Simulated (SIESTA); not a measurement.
Runs of SIESTA 5.4.2 on PbO (Litharge). It takes space group P4/nmm (No. 129, tetragonal). Conventional cell: a = 3.990 Å, b = 3.990 Å, c = 5.010 Å, α = 90.00°, β = 90.00°, γ = 90.00°. Pb (site symmetry 4mm) is surrounded by 4 O at 2.33 Å. Around O (site symmetry -4m2) lie 4 Pb at 2.33 Å. 

```csv
cell,gap on the mesh (eV),pressure (GPa)
relaxed,1.68,0.0
relaxed to 20 GPa,0.74,20.0
relaxed to 5 GPa,1.38,5.0
relaxed to 10 GPa,(a),10.0
```

Alike in all rows: task relaxation of cell and atoms; level PBEsol; potentials or basis PseudoDojo 0.4 standard (PBEsol files), DZP (energy shift 0.003 Ry; two zetas on semicore shells); no spin polarisation; k mesh 5 × 5 × 4; smearing fermi-dirac 0.05 eV; grid cutoff 800 Ry; energy shift 0.003 Ry.

Task: Estimate the missing entries.

Result: (a) 1.01.

Caveats: spin-orbit coupling is left out, which as a rule narrows the gap of such compounds by several tenths of an eV; an odd mesh through Γ misses points on the zone boundary, where band edges often lie; the basis of atomic orbitals isn't converged, which shifts pressures, moduli and gaps.

A k mesh can miss the band edges, and the runs leave out spin-orbit coupling on Pb.

Runs at the PBE level aren't shown here.

Timing: 4 timed runs behind this (PBEsol cell relaxation; inputs of 4 atoms) took 3.4 to 16 min of wall time each, on one thread of AMD EPYC 9R45 (Zen 5). Launch command: `siesta < PbO.fdf > PbO.out 2>&1`. The hosts were shared with other jobs, which can slow a run.
